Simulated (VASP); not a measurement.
Set up this calculation in VASP 6.6.1, as the native input.

- Task: single point
- Functional: PBEsol
- Potentials or basis: VASP PAW PBE potentials, release 64 (Tl_d, F)
- Cutoff: 520 eV
- k mesh: 10 × 10 × 10
- Occupations: gaussian, width 0.05 eV
- Spin: no spin polarisation
- Dipole correction: no
- Further INCAR settings: ALGO = Fast; EDIFF = 1e-06; NBANDS = 17

The structure of TlF lies in POSCAR:

```
TlF
1.0
    0.0000000000      2.7851416638      2.9583830506
    2.6254838614      0.0000000000      2.9583830506
    2.6254838614      2.7851416638      0.0000000000
Tl F
1 1
Direct
    0.0000000000      0.0000000000      0.0000000000
    0.5000000000      0.5000000000      0.5000000000
```

One way to write it, as run:

INCAR

```
  PREC = Accurate
  ENCUT = 520
  EDIFF = 1E-6
  ISMEAR = 0
  SIGMA = 0.05
  LREAL = False
  LASPH = True
  NELM = 100
  ALGO = Fast
  ISIF = 2
  LWAVE = False
  LCHARG = True
  GGA = PS
  LELF = True
  LVHAR = True
  NBANDS = 17
```

KPOINTS

```
regular mesh
0
Gamma
  10 10 10
```

Potentials or basis: VASP PAW PBE potentials, release 64 (Tl_d, F).

Launch:

```console
$ cat potpaw_PBE.64/Tl_d/POTCAR potpaw_PBE.64/F/POTCAR > POTCAR
$ mpirun -np 1 vasp_std > vasp.out
```

Results of the run:

```json
{
 "Pressure": "-0.2 GPa",
 "Band gap on the k mesh": "1.86 eV, direct"
}
```

Caveat: the PAW data sets were made with another functional, which shifts forces and pressure a little; spin-orbit coupling is left out, which as a rule narrows the gap of such compounds by several tenths of an eV.

It took 110 s on 1 thread of Intel(R) Xeon(R) Platinum 8375C CPU @ 2.90GHz (Ice Lake) (shared host), peak memory 0.25 GiB.
